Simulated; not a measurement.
ZnNi, space group Pm-3m: an equation of state with a fit, run with the DFT code, driven from Python.

The script, `znni_eos.py`:
```python
"""Energy against volume for ZnNi, with a fit."""

import dft as az
import numpy as np
from pymatgen.analysis.eos import EOS

VECTORS = np.array([
    [2.9083, 0.0, 0.0],
    [0.0, 2.9083, 0.0],
    [0.0, 0.0, 2.9083],
])
SITES = [
    ("Zn", [0.5, 0.5, 0.5], 0.0),
    ("Ni", [0.0, 0.0, 0.0], 2.0),
]


def crystal_on(cell):
    crystal = az.Crystal(lattice=az.Lattice.of(cell))
    for symbol, position, moment in SITES:
        crystal = crystal.atom(symbol, position, moment=moment or None)
    return crystal

# uniform scaling of the cell
volumes, energies = [], []
for scale in np.linspace(0.92, 1.08, 7):
    cell = VECTORS * scale ** (1 / 3)
    job = (
        crystal_on(cell).calculation()
        .functional("PBE")
        .occupations(az.OccupationsMethod.FERMI_DIRAC, width=100 * az.meV)
        .spin("collinear")
        .basis(500)
        .kpoints(8, 8, 8)
    )
    data = job.run().report
    volumes.append(abs(np.linalg.det(cell)) / len(SITES))
    energies.append(data["free_energy_ev"] / len(SITES))
    print(f"V = {volumes[-1]:8.4f} A^3/atom  F = {energies[-1]:.5f} eV/atom")

for form in ["vinet", "pourier_tarantola", "murnaghan"]:
    fit = EOS(eos_name=form).fit(volumes, energies)
    print(f"{form:18s} V0 {fit.v0:8.4f} A^3/atom  B0 {fit.b0_GPa:7.1f} GPa  B1 {fit.b1:5.2f}")
```

From its runs, with one value withheld:

| V (Å³/atom) | F less the lowest row shown (meV/atom) |
| --- | --- |
| 11.316 | 24.85 |
| 11.644 | 7.36 |
| 11.972 | 0.00 |
| 12.300 | 1.28 |
| 12.627 | 9.93 |
| 12.955 | 24.85 |
| 13.283 | ? |

What is the missing energy at 13.283 Å³ an atom?

A third-order Birch-Murnaghan fit, E = E0 + (9 V0 B0 / 16) [(t - 1)³ B' + (t - 1)² (6 - 4t)] with t = (V0/V)^(2/3), through the 6 rows shown gives V0 = 12.081 Å³, B0 = 147.0 GPa, B' = 4.88 and E0 = -0.46 meV. At V = 13.283 Å³, t = 0.93871, and the fit extrapolates to 45.11 meV. The run gave 45.10 meV, a miss of 0.01 meV.

Caveats:
- The SCF didn't keep the moments it started from (some shrank, vanished or turned); what is printed is the state reached.
- For a metal this k-point mesh is coarse: on a finer one energies can move by several to tens of meV an atom and pressures by half a GPa or more, differences at one mesh by less.
- The starting cell is as deposited in a crystallographic database; the results hold for this polymorph, which needn't be the stable one.
- Run time: 30 s on 1 thread of Arm Neoverse V1, with other jobs on the host, peak memory 0.48 GiB.
